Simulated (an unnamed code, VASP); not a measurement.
**Two plane-wave programs on GaN**

INCAR

```
SYSTEM = GaN
PREC = Accurate ; ENCUT = 520
EDIFF = 1E-6 ; ISMEAR = 0
SIGMA = 0.03 ; LREAL = .FALSE.
LASPH = .TRUE. ; NELM = 100
ALGO = Fast ; ISIF = 2
LWAVE = .FALSE. ; LCHARG = .FALSE.
GGA = CA ; NBANDS = 16
```

Contents of KPOINTS:

```
regular mesh
0
G
  14 14 14
  0 0 0
```

Contents of POSCAR:

```
GaN
1.0
    0.0000000000      2.1352350000      2.1352350000
    2.1352350000      0.0000000000      2.1352350000
    2.1352350000      2.1352350000      0.0000000000
Ga N
1 1
Direct
    0.0000000000     -0.0702498788      0.0000000000
    0.5000000000      0.5000000000      0.5000000000
```

Input for the unnamed code:

```yaml
crystal:
  lattice:
    - [0.0, 2.135235, 2.135235]
    - [2.135235, 0.0, 2.135235]
    - [2.135235, 2.135235, 0.0]
  atoms:
    - { symbol: Ga, position: [0.0, -0.0702498788, 0.0] }
    - { symbol: "N", position: [0.5, 0.5, 0.5] }
basis:
  ecutwfc: 420
kpoints:
  mp_grid: { grid: [14, 14, 14] }
hamiltonian:
  xc: lda
scf:
  occupations: { method: gaussian, width: 0.03 }
output:
  forces: true
  stress: true
  eigenvalues: true
```

Alike in both runs: task single point; functional LDA; k mesh 14 × 14 × 14; occupations gaussian, width 0.03 eV; no spin polarisation.

|  | VASP | unnamed code |
| --- | --- | --- |
| version | VASP 6.6.1 | unnamed code |
| potentials or method | VASP PAW LDA potentials, release 64 (Ga_d, N) | scalar-relativistic, plane waves, PAW |
| plane-wave cutoff (eV) | 520 | 420 |
| valence electrons in the cell | 18 | 18 |

|  | VASP | unnamed code | unnamed code less VASP |
| --- | --- | --- | --- |
| gap on the k mesh at the Fermi level (eV) | 0.29 | 0.28 | -0.011 |
| least direct gap on the mesh (eV) | 2.32 | 2.29 | -0.027 |
| pressure (GPa) | -7.8 | -9.0 | -1.21 |
| largest component of the traceless stress (GPa) | 6.03 | 5.90 | -0.125 |
| rms of the force components (eV/Å) | 0.233 | 0.204 | -0.0284 |

Atom by atom the forces differ by 0.028 eV/Å (rms over components).

A k mesh can miss the band edges.
